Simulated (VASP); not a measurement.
ZrIr2:

```
Zr Ir
1.0
     0.00000    3.67950    3.67950
     3.67950    0.00000    3.67950
     3.67950    3.67950    0.00000
Zr Ir
2 4
Direct
  0.50000 0.50000 0.50000
  0.75000 0.75000 0.75000
  0.12500 0.12500 0.12500
  0.62500 0.12500 0.12500
  0.12500 0.12500 0.62500
  0.12500 0.62500 0.12500
```

| Item | Value |
| --- | --- |
| Program | VASP 6.6.1 |
| Task | relaxation of cell and atoms |
| Functional | PBE |
| Potentials or basis | VASP PAW PBE potentials, release 64 (Zr_sv, Ir) |
| Cutoff | 520 eV |
| k mesh | 7 × 7 × 7 |
| Occupations | gaussian, width 0.1 eV |
| Spin | no spin polarisation |

At the start: pressure 7.1 GPa; volume 16.61 Å³/atom.

Task: Where does the relaxation end?

Result: Over 4 steps the energy falls by 9.6 meV/atom and the volume is 17.06 Å³/atom (+2.7 %); space group Fd-3m (No. 227, to 0.05 Å).

The path:
| step | energy change (eV) | largest force (eV/Å) | pressure (GPa) | volume (Å³) |
| --- | --- | --- | --- | --- |
| 1 | 0.0000 | 0.0000 | 7.06 | 99.63 |
| 2 | 0.3833 | 0.0000 | -15.95 | 110.55 |
| 3 | -0.0578 | 0.0000 | -0.20 | 102.41 |
| 4 | -0.0578 | 0.0000 | 0.00 | 102.33 |

Final structure:
```
CELL_PARAMETERS angstrom
0.00000 3.71246 3.71246
3.71246 0.00000 3.71246
3.71246 3.71246 0.00000
ATOMIC_POSITIONS crystal
Zr 0.50000 0.50000 0.50000
Zr 0.75000 0.75000 0.75000
Ir 0.12500 0.12500 0.12500
Ir 0.62500 0.12500 0.12500
Ir 0.12500 0.12500 0.62500
Ir 0.12500 0.62500 0.12500
```

Time and hardware: the PBE cell relaxation behind this (6 atoms in its input) needed 3.2 min (wall time) on one MPI rank of Intel Xeon Platinum 8488C (Sapphire Rapids). Command: `mpirun -np 1 vasp_std > vasp.out`. The host was shared with other jobs.
